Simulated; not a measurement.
The system is MnPt.

```
Pt Mn
1.0
     2.83000    0.00000    0.00000
     0.00000    2.83000    0.00000
     0.00000    0.00000    3.66000
Pt Mn
1 1
Direct
  0.50000 0.50000 0.50000
  0.00000 0.00000 0.00000
```

Base run:

- Program: an electronic-structure code
- Functional: PBE
- Potentials or basis: built-in PAW
- Cutoff: 420 eV (not typed: the program's choice for these potentials)
- k mesh: 9 × 9 × 7
- Occupations: gaussian, width 0.05 eV
- Spin: collinear spin, ferromagnetic start
- Starting moments: [0.0, 4.0] μB

Its results: band gap on the k mesh none (metal or under the smearing width); pressure 4.4 GPa; net moment 4.16 μB per cell; site moments Pt +0.37; Mn +3.73 μB.

Q: After a change of settings the same cell gave: band gap on the k mesh none (metal or under the smearing width); pressure -4.2 GPa; net moment 4.13 μB per cell; site moments Pt +0.36; Mn +3.69 μB. Which change was it?
A. functional from PBE to LDA; occupations from gaussian, width 0.05 eV to fermi-dirac, width 0.05 eV
B. occupations from gaussian, width 0.05 eV to fermi-dirac, width 0.05 eV
C. functional from PBE to PBEsol

A: C.

PBEsol binds more tightly than PBE, so the same cell stands under less pressure.

Caveats: the PAW data sets come from PBE, with cores solved anew for the run's functional, which leaves a small shift of forces and pressure (some runs).

Wall times with 2 atoms in the input: PBEsol single point, 1.4 s on 2 threads; PBE single point (2 runs), 1.4 to 9 s each on 1 to 2 threads; LDA band structure, 10 s on one thread; PBE band structure, 11 s on one thread. They ran on AMD EPYC 9R45 (Zen 5) or Intel Xeon at 2.3 GHz. The times give a sense of scale, and aren't a controlled comparison. The hosts were shared, so the times are rough. The program was a development build.
